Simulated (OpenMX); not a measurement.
Runs of OpenMX 3.8.5 on AlAs. It takes space group F-43m (No. 216, cubic). The conventional cell has a = 5.661 Å, b = 5.661 Å, c = 5.661 Å, α = 90.00°, β = 90.00°, γ = 90.00°. As (site symmetry -43m) is surrounded by 4 Al at 2.45 Å. Al (site symmetry -43m) has 4 As at 2.45 Å as nearest neighbours. 

```csv
task,potentials or basis,spin,k mesh,SCF threshold,max SCF cycles,"grid points, held for all volumes",gap on the mesh (eV),pressure (GPa)
band structure,"OpenMX 2013 PBE set, As7.0-s3p2d2f1, Al7.0-s3p2d2, grid cutoff 500 Ry",off,9 × 9 × 9,1e-08 Ha,100,-,1.55,2.7
band structure,"OpenMX 2013 PBE set, As7.0-s3p2d1, Al7.0-s2p1d1, grid cutoff 500 Ry",off,9 × 9 × 9,1e-08 Ha,100,-,(a),4.3
band structure,"OpenMX 2013 PBE set, As7.0-s3p2d2, Al7.0-s2p2d1, grid cutoff 500 Ry",off,9 × 9 × 9,1e-08 Ha,100,-,1.59,(b)
band structure,"OpenMX 2013 PBE set, As7.0-s3p2d2, Al7.0-s2p2d1, grid cutoff 500 Ry","non-collinear, zero start, SOC",7 × 7 × 7,1e-07 Ha,100,-,1.54,-
```

Alike in all rows: level PBE; cell as given; smearing fermi-dirac 0.05 eV.

Estimate the missing entries.

(a) 2.08; (b) 3.1.

Caveats: the basis of atomic orbitals isn't converged, which shifts pressures, moduli and gaps; total energies with and without spin-orbit coupling shouldn't be compared in this program (some runs); the mesh misses the band edges, which the band path finds closer together (some runs).

A k mesh can miss the band edges, and rows without SOC leave out spin-orbit coupling on As.

Wall-clock times with 2 atoms in the input: PBE band structure (3 runs), 51 s to 2.6 min each; PBE band structure with spin-orbit coupling, 2.6 min. They ran on one thread of Arm Neoverse V1 or Intel Xeon 6975P-C (Granite Rapids). Launch command: `openmx AlAs.dat -nt 1 > AlAs.std`. The times give a sense of scale, and aren't a controlled comparison. The hosts were shared with other jobs, which can slow a run.
